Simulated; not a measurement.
Crystal: VSe2.

```
CELL_PARAMETERS angstrom
3.35500 0.00000 0.00000
-1.67750 2.90552 0.00000
0.00000 0.00000 6.13400
ATOMIC_POSITIONS crystal
Se 0.66667 0.33333 0.75000
Se 0.33333 0.66667 0.25000
V 0.00000 0.00000 0.00000
```

| Quantity | Value |
| --- | --- |
| Program | unnamed code |
| Task | relaxation of cell and atoms |
| Functional | PBE |
| Dispersion | D3(BJ) |
| Potentials or basis | built-in PAW |
| Cutoff | 420 eV (not typed: the program's choice for these potentials) |
| k mesh | 9 × 9 × 5 |
| Occupations | fermi-dirac, width 0.05 eV |
| Spin | collinear spin, ferromagnetic start |
| Starting moments | [0.0, 0.0, 2.0] μB |

At the start: volume 19.93 Å³/atom.

How do energy, volume and symmetry change on relaxing?

It ends after 6 steps and the volume is 18.84 Å³/atom (-5.5 %); space group P-3m1 (No. 164, to 0.05 Å); moment 0.55 μB per cell.

The path:
```csv
step,energy change (eV),largest force (eV/Å),volume (Å³)
1,0.0000,0.3678,59.79
2,-0.0329,0.0129,57.26
3,-0.0341,0.0316,56.60
4,-0.0342,0.0081,56.54
5,-0.0342,0.0000,56.52
6,-0.0337,0.0002,56.52
```

Final structure:
```
CELL_PARAMETERS angstrom
3.29993 0.00000 0.00000
-1.64996 2.85782 0.00000
0.00000 0.00000 5.99330
ATOMIC_POSITIONS crystal
Se 0.66667 0.33333 0.73762
Se 0.33333 0.66667 0.26238
V 0.00000 0.00000 0.00000
```

Caveat: the plane-wave basis is chosen anew once the cell has moved, so the energies of steps on either side of that aren't comparable.

Timing: the PBE+D3(BJ) cell relaxation behind this (3 atoms in its input) took 29 s on 2 threads of Intel Xeon Platinum 8488C (Sapphire Rapids), with a peak memory of 0.53 GiB. Command: `dft run input.yaml --threads 2 --pin off --max-ram 5632MiB --backend cpu --events-out ev --progress --plain --runs-dir out`. The host was shared, and the program was a development build.
